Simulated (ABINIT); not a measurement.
# Bi (R-3m) in ABINIT: a series of runs

The runs below take Bi through relaxation of cell and atoms, with r2SCAN, LDA.

Program: ABINIT 10.8.3 (patched build). These are calculated values, not measurements. Logs are shortened: lines on timing, memory, paths and dates and some standing lists are left out, and cuts for length are marked. The log counts tension as positive stress, the text compression.

## Step 1: Starting point

It takes space group R-3m (No. 166, trigonal). Conventional cell: a = 4.535 Å, b = 4.535 Å, c = 11.814 Å, α = 90.00°, β = 90.00°, γ = 120.00°. Bi (site symmetry 3m) has 6 Bi at 3.06 to 3.52 Å as nearest neighbours.

## Step 2: Relaxation of cell and atoms, r2SCAN

Contents of run.abi:

```
# Pseudopotentials
pp_dirpath "./"
pseudos "Bi.GGA_PBE-JTH.xml"

# Structure
acell 4.7289800521 4.7289800521 4.7289800521 Angstrom
rprim
     0.4794902865     0.2768338460     0.8327377059
    -0.4794902865     0.2768338460     0.8327377059
     0.0000000000    -0.5536676920     0.8327377059
ntypat 1
znucl 83
natom 2
typat 1 1
xcart
     0.0000000000     0.0000000000    17.1011219182
     0.0000000000     0.0000000000     5.2241025181
chkprim 0
chksymtnons 0
tolsym 1.0e-6

# Plane-wave basis
ecut 26.0
pawecutdg 48.0

# k points
kptopt 1
ngkpt 6 6 6
nshiftk 1
shiftk 0.0 0.0 0.0

# Exchange and correlation
ixc -497498
usekden 1
pawxcdev 0

# Bands and occupations
nband 19
occopt 3
tsmear 0.00183747

# SCF cycle
nstep 100
tolvrs 1.0e-7

# Output
iomode 3
prtwf 0
prtden 0
prteig 0
prtebands 0
enunit 2

# Relaxation
ionmov 22
ntime 60
tolmxf 5.0e-5
optcell 2
dilatmx 1.08
ecutsm 0.5
```

Potentials or basis: JTH PAW PBE v2.0.

On the command line:

```
$ mpirun --bind-to none -np 4 abinit run.abi > log 2>&1
```

run.abo:

```text
.Version 10.8.3 of ABINIT
 Symmetries : space group R-3 m (#166); Bravais hR (rhombohedral)
================================================================================
 Values of the parameters that define the memory need of the present run
     intxc =       0    ionmov =      22      iscf =      17    lmnmax =      18
     lnmax =       6     mgfft =      48  mpssoang =       3    mqgrid =    3001
     natom =       2  nloc_mem =       2    nspden =       1   nspinor =       1
    nsppol =       1      nsym =      12    n1xccc =       1    ntypat =       1
    occopt =       3   xclevel =       2
       mpw =        3794          nfft =      110592          nkpt =          32
Pmy_natom=         1
 PAW method is used; the additional fine FFT grid is defined by:
   mgfftf=        64    nfftf =    262144
================================================================================
================================================================================

--------------------------------------------------------------------------------
------------- Echo of variables that govern the present computation ------------
--------------------------------------------------------------------------------
 -outvars: echo values of preprocessed input variables --------
            acell      8.9364771534E+00  8.9364771534E+00  8.9364771534E+00 Bohr
              amu      2.08980370E+02
          chkprim           0
      chksymtnons           0
          dilatmx      1.08000000E+00
             ecut      2.60000000E+01 Hartree
           ecutsm      5.00000000E-01 Hartree
           enunit           2
           ionmov          22
              ixc     -497498
         kptrlatt        6    0    0      0    6    0      0    0    6
          kptrlen      5.14194479E+01
            natom           2
            nband          19
            ngfft          48      48      48
          ngfftdg          64      64      64
             nkpt          32
            nstep         100
             nsym          12
            ntime          60
           ntypat           1
           occopt           3
          optcell           2
        pawecutdg      4.80000000E+01 Hartree
         pawxcdev           0
           prtden           0
        prtebands           0
           prteig           0
          prtkden           1
            prtwf           0
            rprim      4.7949028650E-01  2.7683384600E-01  8.3273770590E-01
                      -4.7949028650E-01  2.7683384600E-01  8.3273770590E-01
                       0.0000000000E+00 -5.5366769200E-01  8.3273770590E-01
          spgroup         166
           tolsym      1.00000000E-06
           tolvrs      1.00000000E-07
           tsmear      1.83747000E-03 Hartree
            typat      1  1
          usekden           1
           useylm           1
           xangst     -4.6860583805E-17  1.0764343896E-16  9.0495239938E+00
                      -5.4590244636E-19 -5.2296425069E-17  2.7644759981E+00
            xcart     -8.8553669491E-17  2.0341661888E-16  1.7101121918E+01
                      -1.0316061151E-18 -9.8825920744E-17  5.2241025181E+00
             xred      7.6599999951E-01  7.6599999951E-01  7.6599999951E-01
                       2.3399999985E-01  2.3399999985E-01  2.3399999985E-01
            znucl       83.00000

================================================================================

 chkinp: Checking input parameters for consistency.

================================================================================
== DATASET  1 ==================================================================

--- !DatasetInfo
iteration_state: {dtset: 1, }
dimensions: {natom: 2, nkpt: 32, mband: 19, nsppol: 1, nspinor: 1, nspden: 1, mpw: 3794, }
cutoff_energies: {ecut:  26.0, pawecutdg:  48.0, }
electrons: {nelect:   3.00000000E+01, charge:   0.00000000E+00, occopt:   3.00000000E+00, tsmear:   1.83747000E-03, }
meta: {optdriver: 0, ionmov: 22, optcell: 2, iscf: 17, paral_kgb: 0, }
...

 Real(R)+Recip(G) space primitive vectors, cartesian coordinates (Bohr,Bohr^-1):
 R(1)=  4.2849540  2.4739193  7.4417415  G(1)=  0.1166874  0.0673695  0.0447924
 R(2)= -4.2849540  2.4739193  7.4417415  G(2)= -0.1166874  0.0673695  0.0447924
 R(3)=  0.0000000 -4.9478387  7.4417415  G(3)=  0.0000000 -0.1347390  0.0447924
 Unit cell volume ucvol=  4.7332291E+02 bohr^3
 Angles (23,13,12)=  5.73042342E+01  5.73042342E+01  5.73042342E+01 degrees

 Coarse grid specifications (used for wave-functions):

[... 990 lines left out ...]
           Relative     =-8.52808E-07

--- Iteration: (10/60) Internal Cycle: (1/1)
--------------------------------------------------------------------------------

---SELF-CONSISTENT-FIELD CONVERGENCE--------------------------------------------

--- !BeginCycle
iteration_state: {dtset: 1, itime: 10, icycle: 1, }
solver: {iscf: 17, nstep: 100, nline: 4, wfoptalg: 10, }
tolerances: {tolvrs: 1.00E-07, }
...
[... 92 lines left out ...]
 Difference of energy with previous step (new-old):
           Absolute (Ha)=-2.63176E-06
           Relative     =-7.06684E-08

--- Iteration: (11/60) Internal Cycle: (1/1)
--------------------------------------------------------------------------------

---SELF-CONSISTENT-FIELD CONVERGENCE--------------------------------------------

--- !BeginCycle
iteration_state: {dtset: 1, itime: 11, icycle: 1, }
solver: {iscf: 17, nstep: 100, nline: 4, wfoptalg: 10, }
tolerances: {tolvrs: 1.00E-07, }
...
[... 90 lines left out ...]
 Difference of energy with previous step (new-old):
           Absolute (Ha)=-1.46109E-07
           Relative     =-3.92335E-09

 At Broyd/MD step  11, gradients are converged :
  max grad (force/stress) = 2.9802E-05 < tolmxf= 5.0000E-05 ha/bohr (free atoms)

================================================================================

 ----iterations are completed or convergence reached----

 Mean square residual over all n,k,spin=   17.561E-11; max=  31.578E-09
 reduced coordinates (array xred) for    2 atoms
       0.768760762081      0.768760762081      0.768760762081
       0.231239237282      0.231239237282      0.231239237282
 rms dE/dt=  1.5012E-04; max dE/dt=  1.5012E-04; dE/dt below (all hartree)
    1      -0.000150121713     -0.000150121713     -0.000150121713
    2       0.000150121713      0.000150121713      0.000150121713

 cartesian coordinates (angstrom) at end:
    1     -0.00000000000000    -0.00000000000000     9.50419027846975
    2      0.00000000000000     0.00000000000000     2.85881098435427

 cartesian forces (hartree/bohr) at end:
    1      0.00000000000000     0.00000000000000     0.00001927711267
    2     -0.00000000000000    -0.00000000000000    -0.00001927711267
 frms,max,avg= 1.1129646E-05 1.9277113E-05   0.000E+00  0.000E+00  0.000E+00 h/b

 cartesian forces (eV/Angstrom) at end:
    1      0.00000000000000     0.00000000000000     0.00099126898928
    2     -0.00000000000000    -0.00000000000000    -0.00099126898928
 frms,max,avg= 5.7230942E-04 9.9126899E-04   0.000E+00  0.000E+00  0.000E+00 e/A
 length scales=  9.230898617798  9.230898617798  9.230898617909 bohr
              =  4.884781181381  4.884781181381  4.884781181439 angstroms
 Fermi (or HOMO) energy (hartree) =   0.20895   Average Vxc (hartree)=  -0.33391
 Eigenvalues (hartree) for nkpt=  32  k points:
 kpt#   1, nband= 19, wtk=  0.00463, kpt=  0.0000  0.0000  0.0000 (reduced coord)
  -0.65805   -0.65805   -0.65252   -0.65252   -0.65171   -0.64560   -0.64517   -0.64517
  -0.64069   -0.64069   -0.28391   -0.07514    0.14933    0.16682    0.16682    0.29629
   0.31888    0.31888    0.43869
      occupation numbers for kpt#   1
   2.00000    2.00000    2.00000    2.00000    2.00000    2.00000    2.00000    2.00000
   2.00000    2.00000    2.00000    2.00000    2.00000    2.00000    2.00000    0.00000
   0.00000    0.00000    0.00000
 prteigrs : prtvol=0 or 1, do not print more k-points.

 Fermi (or HOMO) energy (eV) =   5.68593   Average Vxc (eV)=  -9.08608
 Eigenvalues (   eV  ) for nkpt=  32  k points:
 kpt#   1, nband= 19, wtk=  0.00463, kpt=  0.0000  0.0000  0.0000 (reduced coord)
 -17.90655  -17.90655  -17.75602  -17.75602  -17.73391  -17.56766  -17.55595  -17.55595
 -17.43409  -17.43409   -7.72562   -2.04471    4.06360    4.53953    4.53953    8.06253
   8.67713    8.67713   11.93748
 prteigrs : prtvol=0 or 1, do not print more k-points.

--- !EnergyTerms
iteration_state     : {dtset: 1, itime: 11, icycle: 1, }
comment             : Components of total free energy in Hartree
kinetic             :  9.21906379202288E+00
hartree             :  4.11937251696507E+01
xc                  : -4.76263035280852E+00
Ewald energy        : -1.00720785406070E+02
psp_core            :  3.37608830164810E+00
local_psp           : -1.32215892243290E+02
PAW spherical_terms :  1.46669612246624E+02
internal            : -3.72408184922231E+01
'-kT*entropy'       : -1.10010853893251E-04
total_energy        : -3.72409285030770E+01
total_energy_eV     : -1.01337728965619E+03
...

--- !EnergyTermsDC
iteration_state     : {dtset: 1, itime: 11, icycle: 1, }
comment             : '"Double-counting" decomposition of free energy'
band_energy         : -1.29753250425284E+01
Ewald energy        : -1.00720785406070E+02
psp_core            :  3.37608830164810E+00
xc_dc               : -4.02243638700068E+01
PAW spherical_terms :  1.13303568454347E+02
internal            : -3.72408175626105E+01
'-kT*entropy'       : -1.10010853893251E-04
total_energy_dc     : -3.72409275734644E+01
total_energy_dc_eV  : -1.01337726436014E+03
...

--- !EnergyTermsWithPAWCore
iteration_state     : {dtset: 1, itime: 11, icycle: 1, }
comment             : 'Components of total free energy, including PAW core contributions'
Total energy        : -4.30629478409369E+04
Total energy DC     : -4.30629478400073E+04
Total energy (eV)   : -1.17180250659027E+06
Total energy DC (eV): -1.17180250656497E+06
...

 rms coord change=  2.7608E-03   atom, delta coord (reduced):
     1        0.002760762569      0.002760762569      0.002760762569
     2       -0.002760762569     -0.002760762569     -0.002760762569

 Cartesian components of stress tensor (hartree/bohr^3)
  sigma(1 1)=  2.98023270E-07  sigma(3 2)=  0.00000000E+00
  sigma(2 2)=  2.98022513E-07  sigma(3 1)=  0.00000000E+00
  sigma(3 3)=  2.11181362E-07  sigma(2 1)=  0.00000000E+00

-Cartesian components of stress tensor (GPa)         [Pressure= -7.9165E-03 GPa]
- sigma(1 1)=  8.76814732E-03  sigma(3 2)=  0.00000000E+00
- sigma(2 2)=  8.76812506E-03  sigma(3 1)=  0.00000000E+00
- sigma(3 3)=  6.21317017E-03  sigma(2 1)=  0.00000000E+00

== END DATASET(S) ==============================================================
================================================================================

 -outvars: echo values of variables after computation  --------
            acell      9.2308986178E+00  9.2308986178E+00  9.2308986179E+00 Bohr
           etotal     -3.7240927573E+01
            fcart      1.0393927884E-22  3.4536720030E-21  1.9277112673E-05
                      -1.0393927884E-22 -3.4536720030E-21 -1.9277112673E-05
            rprim      4.6497604561E-01  2.6845404512E-01  8.4364074266E-01
                      -4.6497604561E-01  2.6845404512E-01  8.4364074266E-01
                       0.0000000000E+00 -5.3690809023E-01  8.4364074264E-01
           strten      2.9802326982E-07  2.9802251330E-07  2.1118136171E-07
                       0.0000000000E+00  0.0000000000E+00  0.0000000000E+00
           xangst     -2.6784065037E-16 -3.0896211576E-15  9.5041902785E+00
                       5.9059820304E-17  2.4978237432E-15  2.8588109844E+00
             xred      7.6876076208E-01  7.6876076208E-01  7.6876076208E-01
                       2.3123923728E-01  2.3123923728E-01  2.3123923728E-01
 Calculation completed.
```

It took 13 min on 4 MPI ranks of Intel Xeon Platinum 8488C (Sapphire Rapids), shared host; peak memory 1 GiB.

Results:

```
Free energy                                           : -1013.3773 eV
Relaxed volume                                        : 36.82 Å³/atom
Relaxed cell                                          : a = 4.885 Å, b = 4.885 Å, c = 4.885 Å, α = 55.42°, β = 55.42°, γ = 55.42°
Space group after relaxing (to 0.05 Å)                : R-3m (No. 166)
Energy gained by relaxing                             : 9.0 meV/atom
Ionic steps                                           : 11
Pressure after relaxing                               : 0.0 GPa
Band gap on the k mesh                                : none (metal or under the smearing width)
Valence electrons inside the program's atomic spheres : Bi 12.16 (radii [1.2765] Å)
```

Step by step:
| step | energy change (eV) | largest force (eV/Å) | pressure (GPa) | volume (Å³) |
| --- | --- | --- | --- | --- |
| 1 | 0.0000 | 0.0334 | 1.41 | 70.14 |
| 2 | -0.0026 | 0.0422 | 1.20 | 70.44 |
| 3 | 0.0071 | 0.4738 | 0.71 | 73.55 |
| 4 | -0.0114 | 0.0912 | 0.15 | 72.19 |
| 5 | -0.0125 | 0.0793 | 0.00 | 72.56 |
| 6 | -0.0151 | 0.0030 | -0.13 | 73.27 |
| 7 | -0.0161 | 0.0409 | -0.10 | 73.53 |
| 8 | -0.0170 | 0.0544 | -0.01 | 73.63 |
| 9 | -0.0179 | 0.0246 | -0.01 | 73.75 |
| 10 | -0.0180 | 0.0009 | -0.02 | 73.68 |
| 11 | -0.0180 | 0.0010 | -0.01 | 73.65 |

Final structure:
```
Bi
1.0
     2.27131    1.31134    4.12100
    -2.27131    1.31134    4.12100
     0.00000   -2.62268    4.12100
Bi
2
Direct
  0.76876 0.76876 0.76876
  0.23124 0.23124 0.23124
```

Caveat: totals of a meta-GGA on PAW files have another zero than those of a GGA; the PAW data sets were made with another functional, which shifts forces and pressure a little; spin-orbit coupling is left out, which moves the levels of the heavy elements. Zero-point motion and thermal expansion aren't in these numbers.

## Step 3: Relaxation of cell and atoms, LDA

Contents of run.abi:

```
# Pseudopotentials
pp_dirpath "./"
pseudos "Bi.LDA_PW-JTH.xml"

# Structure
acell 4.7289800521 4.7289800521 4.7289800521 Angstrom
rprim
     0.4794902865     0.2768338460     0.8327377059
    -0.4794902865     0.2768338460     0.8327377059
     0.0000000000    -0.5536676920     0.8327377059
ntypat 1
znucl 83
natom 2
typat 1 1
xred
     0.7660000000     0.7660000000     0.7660000000
     0.2340000000     0.2340000000     0.2340000000
chkprim 0
chksymtnons 0
tolsym 1.0e-6

# Plane-wave basis
ecut 30.0
pawecutdg 52.0

# k points
kptopt 1
ngkpt 6 6 6
nshiftk 1
shiftk 0.0 0.0 0.0

# Exchange and correlation
ixc 7

# Bands and occupations
nband 19
occopt 3
tsmear 0.05 eV

# SCF cycle
nstep 100
tolvrs 1.0e-9

# Output
iomode 3
prtwf 0
prtden 0
prteig 0
prtebands 0
enunit 1

# Relaxation
ionmov 2
ntime 60
tolmxf 0.0001
optcell 2
dilatmx 1.08
ecutsm 0.5
```

Potentials or basis: JTH PAW LDA v2.0.

On the command line:

```
$ abinit run.abi > log 2>&1
```

Run time: 24 min. Hardware: 1 thread of Intel Xeon Platinum 8259CL at 2.50GHz (Skylake/Cascade Lake), shared host; peak memory 0.25 GiB.

Results (log left out):

| Property | Result |
| --- | --- |
| Free energy | -3938.4904 eV |
| Relaxed volume | 33.77 Å³/atom |
| Relaxed cell | a = 4.660 Å, b = 4.660 Å, c = 4.660 Å, α = 57.56°, β = 57.56°, γ = 57.56° |
| Space group after relaxing (to 0.05 Å) | R-3m (No. 166) |
| Energy gained by relaxing | 6.1 meV/atom |
| Ionic steps | 12 |
| Pressure after relaxing | 0.0 GPa |
| Band gap on the k mesh | none (metal or under the smearing width) |
| Valence electrons inside the program's atomic spheres | Bi 12.20 (radii [1.2765] Å) |

Forces on the atoms (eV/Å):
```
Bi   0.000  0.000 -0.002
Bi   0.000  0.000  0.002
```

The path:
```tsv
step	energy change (eV)	largest force (eV/Å)	pressure (GPa)	volume (Å³)
1	0.0000	0.0320	-1.54	70.14
2	-0.0029	0.0092	-1.31	69.81
3	-0.0103	0.1135	0.05	67.98
4	-0.0106	0.1001	-0.02	68.03
5	-0.0117	0.0236	-0.16	67.98
6	-0.0120	0.0024	-0.09	67.78
7	-0.0120	0.0045	-0.02	67.65
8	-0.0120	0.0026	0.01	67.61
9	-0.0120	0.0011	0.04	67.56
10	-0.0121	0.0047	0.07	67.51
11	-0.0121	0.0054	0.06	67.51
12	-0.0121	0.0024	0.03	67.54
```

Final structure:
```
Bi
1.0
     2.24354    1.29531    3.87364
    -2.24354    1.29531    3.87364
     0.00000   -2.59062    3.87364
Bi
2
Direct
  0.76472 0.76472 0.76472
  0.23528 0.23528 0.23528
```

Levels at points of the mesh, in eV from the Fermi level:
```csv
k point,band 12,band 13,band 14,band 15,band 16,band 17,band 18,band 19
"(0.00, 0.00, 0.00)",-7.38,-1.51,-1.23,-1.23,2.70,3.10,3.10,5.71
"(0.50, 0.00, 0.00)",-10.69,-1.23,-1.09,-0.23,-0.20,0.50,0.97,7.73
"(0.50, 0.50, 0.00)",-9.48,-4.88,-3.14,-3.00,2.45,5.16,5.58,7.12
"(0.50, 0.50, 0.50)",-10.12,-0.85,-0.53,-0.53,0.65,0.65,0.75,7.26
```

Caveat: spin-orbit coupling is left out, which moves the levels of the heavy elements. Zero-point motion and thermal expansion aren't in these numbers.
